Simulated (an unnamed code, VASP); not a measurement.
**Two plane-wave programs on AlN**

```
Al N
1.0
     3.29276    0.00000    0.00000
    -1.64638    2.85161    0.00000
     0.00000    0.00000    4.13363
Al N
2 2
Direct
  0.33333 0.66667 0.75000
  0.66667 0.33333 0.25000
  0.33333 0.66667 0.25000
  0.66667 0.33333 0.75000
```

Measurements of this composition are mostly on another form, of space group No. 186.

Alike in both runs: functional r2SCAN; k mesh 9 × 9 × 6; occupations gaussian, width 0.02 eV; no spin polarisation.

The unnamed code relaxed the structure, and its values are those at the end. VASP's run is a single point on that final structure, the one shown.

|  | VASP | unnamed code |
| --- | --- | --- |
| version | VASP 6.6.1 | unnamed code |
| potentials or method | VASP PAW PBE potentials, release 64 (Al, N) | scalar-relativistic, plane waves, PAW |
| plane-wave cutoff (eV) | 520 | 500 |
| valence electrons in the cell | 16 | 16 |

|  | VASP | unnamed code | unnamed code less VASP |
| --- | --- | --- | --- |
| gap on the k mesh at the Fermi level (eV) | 4.07 | 4.03 | -0.037 |
| least direct gap on the mesh (eV) | 4.07 | 4.03 | -0.037 |
| pressure (GPa) | -0.5 | 0.0 | +0.48 |

Caveats: the PAW data sets were made with another functional, which shifts forces and pressure a little (VASP). r2SCAN opens gaps a little over a GGA but as a rule still falls short of measured ones.

How long it took:

|  | unnamed code | VASP |
| --- | --- | --- |
| wall time | 36 s | not given |
| run on | 2 threads | 1 core |
| processor | AMD EPYC (Zen 3) | AMD EPYC 9R45 (Zen 5) |
| launch command | `dft run input.yaml --threads 2 --pin off --max-ram 5120MiB --backend cpu --events-out ev --progress --plain --runs-dir out` | `mpirun -np 1 vasp_std > vasp.out` |

Each run was timed once on a host shared with other jobs, which can slow it. The unnamed code's time covers its whole relaxation, of 6 steps. The unnamed code was a development build.
